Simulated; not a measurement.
A plane-wave DFT run (scalar-relativistic PAW potentials unless the input names others): input and command.

```yaml
crystal:
  lattice:
    - [2.0130003733, 1.1622063074, 6.831]
    - [-2.0130003733, 1.1622063074, 6.831]
    - [0.0, -2.3244126148, 6.831]
  atoms:
    - { symbol: Ba, position: [0.24004, 0.24004, 0.24004] }
    - { symbol: Ba, position: [0.75996, 0.75996, 0.75996] }
    - { symbol: H, position: [0.0, 0.0, 0.0] }
    - { symbol: "N", position: [0.5, 0.5, 0.5] }
basis:
  ecutwfc: 420
kpoints:
  mp_grid: { grid: [9, 9, 9] }
hamiltonian:
  xc: pbe
scf:
  occupations: { method: gaussian, width: 0.02 }
  convergence: { dr2_threshold: 0.0 }
  max_iter: 60
output:
  forces: true
  eigenvalues: true
  stress: true
```

```bash
dft run input.yaml --threads 1 --pin off --max-ram 2560MiB --backend cpu --events-out ev --progress --plain --runs-dir out
```

Task: What is wrong with this input?

Result: The program refuses it, because of an SCF threshold below what rounding errors let most runs reach (scf.convergence.dr2_threshold: not typed → 0.0). Without that key it is accepted.

Abridged log:
```
Error: invalid value for `scf.convergence.dr2_threshold`: must be finite and > 0; got 0 eV
```